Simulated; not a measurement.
Debugging a comparison of functionals at one structure of SnS, space group F-43m (Python API).

Script `xc_sns.py`:
```python
# -*- coding: utf-8 -*-
"""Functional comparison for SnS (totals differ with the potentials too)."""

import dft as az

KMESH = (6, 6, 6)
SMEARING = "gaussian"
SIGMA = 0.02


def main():
    cell = (
        az.Lattice.fcc(6.530284)
        .space_group(216)
        .atom("Sn", [0.0, 0.0, 0.0])
        .atom("S", [0.25, 0.25, 0.25])
        .primitive()
    )

    job = (
        cell.calculation()
        .basis(19 * az.Ha)
        .kpoints(mesh=KMESH)
        .occupations(SMEARING, width=SIGMA)
    )

    row = []
    for value in ["blyp", "lda", "pbesol"]:
        data = job.functional(value).run(threads=1, backend="cpu").report
        rows.append((value, data["free_energy_ev"] / len(data["lattice"]["sites"]), data["n_iterations"], data["n_kpoints"]))

    print("  functional   F/atom (eV)    iterations      k-points")
    for row in rows:
        print(f"{str(row[0]):>12s}  {row[1]:12.5f}  {row[2]:12d}  {row[3]:12d}")


if __name__ == "__main__":
    main()
```

```console
$ python xc_sns.py
Traceback (most recent call last):
  File "xc_sns.py", line 38, in <module>
    main()
    ~~~~^^
  File "xc_sns.py", line 30, in main
    rows.append((value, data["free_energy_ev"] / len(data["lattice"]["sites"]), data["n_iterations"], data["n_kpoints"]))
    ^^^^
NameError: name 'rows' is not defined. Did you mean: 'row'?
$ echo $?
1
```

Find the fault and give the corrected script.

The fault: a variable's name is misspelt. The change:

```diff
--- before
+++ after
@@ -26,3 +26,3 @@
 
-    row = []
+    rows = []
     for value in ["blyp", "lda", "pbesol"]:
```

After the fix:

`python xc_sns.py` gives:
```text
  functional   F/atom (eV)    iterations      k-points
        blyp   -3473.91632             7            16
         lda   -3374.57953             6            16
      pbesol   -3417.43774             6            16
```

The structure comes from a database of computed cells and needn't be a stable or known phase. Total energies of different functionals can't be compared; pressures, moments and gaps at this one structure can. Run time: 7.3 s on 1 thread of Intel(R) Xeon(R) Processor @ 2.30GHz, with other jobs on the host, peak memory 0.5 GiB.
